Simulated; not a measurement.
TlCrTe2:

```
CELL_PARAMETERS angstrom
4.10983 0.00000 0.00000
-2.05492 3.55922 0.00000
0.00000 0.00000 7.94888
ATOMIC_POSITIONS crystal
Tl 0.00000 0.00000 0.00000
Te 0.33333 0.66667 0.31670
Te 0.66667 0.33333 0.68330
Cr 0.00000 0.00000 0.50000
```

The cell comes from a database or a generator and needn't be the stable form of this composition.

Base run:

- Program: an electronic-structure code
- Functional: r2SCAN
- Potentials or basis: built-in PAW
- Cutoff: 500 eV (not typed: the program's choice for these potentials)
- k mesh: 8 × 8 × 4
- Occupations: fermi-dirac, width 0.05 eV
- Spin: collinear spin, ferromagnetic start
- Starting moments: [0.0, 0.0, 0.0, 3.0] μB
- Hubbard terms: Cr d U = 4 eV

Its results: band gap on the k mesh none (metal or under the smearing width); pressure 2.3 GPa; net moment 3.07 μB per cell; site moments Tl -0.05; Te -0.31; Cr +3.78 μB; largest force 0.429 eV/Å.

Problem. After a change of settings the same cell gave: band gap on the k mesh none (metal or under the smearing width); pressure 1.7 GPa; net moment 3.06 μB per cell; site moments Tl -0.04; Te -0.28; Cr +3.67 μB; largest force 0.308 eV/Å. Which change was it?
A. hubbard terms from Cr d U = 4 eV to none; hubbard projectors from ortho-atomic (the default) to none
B. hubbard terms from Cr d U = 4 eV to Cr d U = 5 eV
C. hubbard terms from Cr d U = 4 eV to Cr d U = 3 eV

Solution. C.

Caveats: the magnetic or orbital state may not be the lowest; spin-orbit coupling is left out, which moves the levels of the heavy elements; a cell with one magnetic atom can't hold antiferromagnetic order, which such compounds often take; the PAW data sets come from PBE, with cores solved anew for the run's functional, which leaves a small shift of forces and pressure; the U is typed as a test and isn't derived for this compound.

Wall-clock times with 4 atoms in the input: r2SCAN+U band structure (7 runs), 50 s to 6.9 min each; r2SCAN band structure, 61 s. They ran on 2 threads of Intel Xeon Platinum 8488C (Sapphire Rapids). Launch command: `dft run input.yaml --threads 2 --pin off --max-ram 5632MiB --backend cpu --events-out ev --progress --plain --runs-dir out`. Each time covers all that its run computed. The hosts were shared, so the times are rough. The program was a development build.
